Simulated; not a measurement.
# BPO4: the effect of functional

BPO4:

```
CELL_PARAMETERS angstrom
-2.16600 2.16600 3.32000
2.16600 -2.16600 3.32000
2.16600 2.16600 -3.32000
ATOMIC_POSITIONS crystal
P 0.00000 0.00000 0.00000
O 0.00700 0.60900 0.87800
O 0.87100 0.99300 0.60200
O 0.73100 0.12900 0.12200
O 0.39100 0.26900 0.39800
B 0.75000 0.25000 0.50000
```

Alike in all runs:

```yaml
Program: an electronic-structure code
Task: band structure
Potentials_or_basis: built-in PAW
Cutoff: "420 eV (not typed: the program's choice for these potentials)"
k_mesh: 9 × 9 × 9
Occupations: fermi-dirac, width 0.05 eV
Spin: no spin polarisation
```

Task: One run gave: gap on the mesh 7.39 eV; pressure 4.4 GPa; largest force 1.31 eV/Å. Which functional did it use?
A. PBEsol
B. LDA
C. PBE

Result: A.

```tsv
functional	gap on the mesh (eV)	pressure (GPa)	largest force (eV/Å)
LDA	7.27	-1.2	1.33
PBE	7.50	8.2	1.33
PBEsol	7.39	4.4	1.31
```

Caveats: forces of over 1 eV/Å show positions far from the minimum, so gaps and moduli don't describe the material at rest; the PAW data sets come from PBE, with cores solved anew for the run's functional, which leaves a small shift of forces and pressure (some runs).

Wall time of the runs with 6 atoms in the input: PBEsol band structure, 36 s; PBE band structure, 38 s; LDA band structure, 45 s. They ran on 2 threads of Intel Xeon at 2.5 GHz (Skylake/Cascade Lake). The times give a sense of scale, and aren't a controlled comparison. The hosts were shared, and the program was a development build.
